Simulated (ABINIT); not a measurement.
Crystal: HfS.

```
CELL_PARAMETERS angstrom
3.38520 0.00000 0.00000
-1.69260 2.93167 0.00000
0.00000 0.00000 3.42924
ATOMIC_POSITIONS crystal
Hf 0.00000 0.00000 0.00000
S 0.66667 0.33333 0.50000
```

The cell comes from a database or a generator and needn't be the stable form of this composition.

* Program: ABINIT 10.8.3 (patched build)
* Task: single point
* Functional: PBE
* Potentials or basis: JTH PAW PBE v2.0
* Cutoff: 544 eV
* k mesh: 9 × 9 × 8
* Occupations: fermi-dirac, width 0.05 eV
* Spin: no spin polarisation

On this cell: pressure 1.7 GPa; largest force under 0.003 eV/Å; band gap on the k mesh none (metal or under the smearing width).

The same run follows on a disturbed copy (atoms moved at random, drawn with an rms of 0.05 Å):

```
CELL_PARAMETERS angstrom
3.38520 0.00000 0.00000
-1.69260 2.93167 0.00000
0.00000 0.00000 3.42924
ATOMIC_POSITIONS crystal
Hf 0.99464 0.00236 0.00600
S 0.66483 0.33717 0.51392
```

Problem. What does the disturbed cell give?

Solution. The energy (extrapolated to zero smearing) moves by +2.1 meV/atom; pressure 1.8 GPa; largest force 0.274 eV/Å; band gap on the k mesh none (metal or under the smearing width).

Forces in eV/Å, atoms in the order of the input:
```
Hf   0.094  0.044  0.254
S   -0.094 -0.044 -0.254
```

Stress tensor (GPa, compression positive):
```
 1.45 -0.23  0.05
-0.23  1.66  0.02
 0.05  0.02  2.19
```

Cost: of two timed runs behind this (PBE single point; inputs of 2 atoms), the shorter took 23 s of wall time and the longer 2 min, on one thread of Arm Neoverse V1. Launch command: `abinit run.abi > log 2>&1`. The hosts were shared with other jobs.
